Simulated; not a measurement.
# GaSb: the cost of one run

Computed with an electronic-structure code (DFT PBE, scalar-relativistic, plane waves, PAW, unless a step's input says otherwise).

## (1) Starting point

Symmetry: Immm, No. 71, orthorhombic system. Conventional cell: a = 3.112 Å, b = 5.350 Å, c = 5.787 Å, α = 90.00°, β = 90.00°, γ = 90.00°. Ga (site symmetry mmm) is surrounded by 6 Sb at 2.89 to 3.09 Å and 2 Ga at 3.11 Å. Sb (site symmetry mmm) has 6 Ga at 2.89 to 3.09 Å and 2 Sb at 3.11 Å as nearest neighbours.

Coordinates:

```xyz
2
Lattice="-1.5559 2.6750 2.8933 1.5559 -2.6750 2.8933 1.5559 2.6750 -2.8933" Properties=species:S:1:pos:R:3 pbc="T T T"
Ga    0.0000    0.0000    0.0000
Sb    0.0000    0.0000    2.8933
```

The structure comes from the Materials Project (structure only).

## (2) A change within a subgroup

The change: strain xx, yy, zz, yz, xz, xy = +2.3, -4.0, -9.5, -4.5, +0.0, +0.0 %; atoms moved by 0.06 Å root mean square, at most 0.06 Å.

input.yaml reads:

```yaml
crystal:
  lattice:
    - [-1.5910176856, 2.4396407864, 2.4991032826]
    - [1.5910176856, -2.6974349747, 2.7374460499]
    - [1.5910176856, 2.6974349747, -2.7374460499]
  atoms:
    - { symbol: Ga, position: [0.0, -0.0192814324, -0.0192814324] }
    - { symbol: Sb, position: [0.5, 0.5192814324, 0.0192814324] }
basis:
  ecutwfc: 420
kpoints:
  mp_grid: { grid: [14, 14, 14] }
hamiltonian:
  xc: pbe
scf:
  occupations: { method: gaussian, width: 0.1 }
output:
  forces: true
  stress: true
  eigenvalues: true
```

Launch:

```bash
dft run input.yaml --threads 1 --pin off --max-ram 1331MiB --backend cpu --events-out ev --progress --plain --runs-dir out
```

What time and memory should one allow on 1 thread of an x86-64 CPU, shared host?

About 1.7 min, with a peak of 0.86 GiB.
